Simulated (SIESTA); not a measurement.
Input of a SIESTA 5.4.2 run:

Contents of Fe.fdf:

```
SystemName                      Fe
SystemLabel                     Fe
NumberOfSpecies                 1
NumberOfAtoms                   1
%block ChemicalSpeciesLabel
  1  26 Fe
%endblock ChemicalSpeciesLabel

LatticeConstant                 1.0 Ang
%block LatticeVectors
     0.0226590000     1.9506370000     1.9837110000
     1.5405890000     0.0377440000     1.9636940000
     1.5343760000     1.9255840000     0.0420320000
%endblock LatticeVectors
AtomicCoordinatesFormat         Fractional
%block AtomicCoordinatesAndAtomicSpecies
     0.0014630000    -0.0106580000     0.0032310000  1  Fe
%endblock AtomicCoordinatesAndAtomicSpecies

%block kgrid.MonkhorstPack
   13   0   0  0.0
    0  13   0  0.0
    0   0  13  0.0
%endblock kgrid.MonkhorstPack
XC.Functional                   GGA
XC.Authors                      PBEsol
PAO.BasisSize                   DZP
PAO.EnergyShift                 0.003 Ry
Mesh.Cutoff                     800 Ry
Spin                            polarized
%block DM.InitSpin
    1   3.000
%endblock DM.InitSpin
OccupationFunction              FD
ElectronicTemperature           0.05 eV
MaxSCFIterations                200
SCF.MustConverge                false
SCF.Mixer.Method                Pulay
SCF.Mixer.Weight                0.1
SCF.Mixer.History               10
SCF.DM.Tolerance                5.0e-05
SCF.H.Tolerance                 1.0e-03 eV
WriteForces                     true
Charge.Mulliken                 end
%block PAO.Basis
  Fe 5
  n=3 0 2
    2.625 0.000
  n=4 0 2
    7.520 0.000
  n=3 1 2
    2.943 0.000
  n=4 1 1
    7.520
  n=3 2 2
    4.859 0.000
%endblock PAO.Basis
```

Potentials or basis: PseudoDojo 0.4 standard (PBEsol files), DZP (energy shift 0.003 Ry; two zetas on semicore shells).

The run is started by

```bash
$ siesta < Fe.fdf > Fe.out 2>&1
```

Estimate the site moments.

Fe +2.26 μB.

Estimate the pressure.

-9.0 GPa.

Estimate the band gap on the k mesh.

none (metal or under the smearing width).

What does it give for the net moment?

2.26 μB per cell.

Stress tensor (GPa, compression positive):
```
-15.91  -1.00  -1.14
 -1.00  -4.34  -2.86
 -1.14  -2.86  -6.85
```

Caveat: short orbitals over semicore shells can move pressures by several GPa; the basis of atomic orbitals isn't converged, which shifts pressures, moduli and gaps.

Time and hardware: the PBEsol single point behind this took 1.7 min (wall time) on one thread of Intel Xeon Platinum 8259CL (Skylake/Cascade Lake). The host was shared with other jobs, which can slow a run.
